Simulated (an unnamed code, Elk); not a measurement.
# BiTe: density and ELF between two neighbours

```
Bi Te
1.0
     0.00000    3.25332    3.25332
     3.25332    0.00000    3.25332
     3.25332    3.25332    0.00000
Bi Te
1 1
Direct
  0.00000 0.00000 0.00000
  0.50000 0.50000 0.50000
```

Atom numbers follow the list: Bi1, Te2.

The cell is the one relaxed in the Materials Project (mp-567362), not relaxed further here; entries there can be hypothetical.

No spin–orbit coupling, which matters for the heavy atoms here.

All numbers below come from Elk 11.2.3 with local patches, DFT, PBE, all-electron APW+lo, Dirac cores, scalar-relativistic bands.

Settings: a Γ-centred 9×9×9 k mesh, Fermi–Dirac smearing of 0.0272 eV, R·Kmax = 8 on the mean sphere radius, lmax = 10, no spin polarisation; the unnamed code's LAPW agrees with Elk's plain run of this crystal in finding no gap (where the two part, Elk's levels and gaps are left out).

The line runs from the nucleus of Te2 to its nearest neighbour, Bi1 or a periodic image of it, 3.253 Å away.

Sphere radii: Bi 2.80, Te 2.60 bohr.

The ELF can kink where the line crosses a sphere's surface.

Rows next to the minimum are withheld:

```
x (Å)  density (e/Å³)   ELF
0.110             838  0.53
0.331            34.6  0.53
0.551            8.12  0.63
0.772            1.62  0.26
0.993           0.646  0.40
1.213           0.366  0.61
2.095           0.415  0.36
2.316           0.983  0.35
2.536            3.39  0.50
2.757            14.5  0.65
2.978             108  0.48
```

Question: What are the place and value of the density minimum between the two nuclei?

Answer: 0.21 e/Å³, about 1.65 Å from Te2, where the ELF is 0.40.

Wall time with 2 atoms in the input: unnamed code, 9.4 s, on one thread (processor not recorded). The unnamed code was a development build.
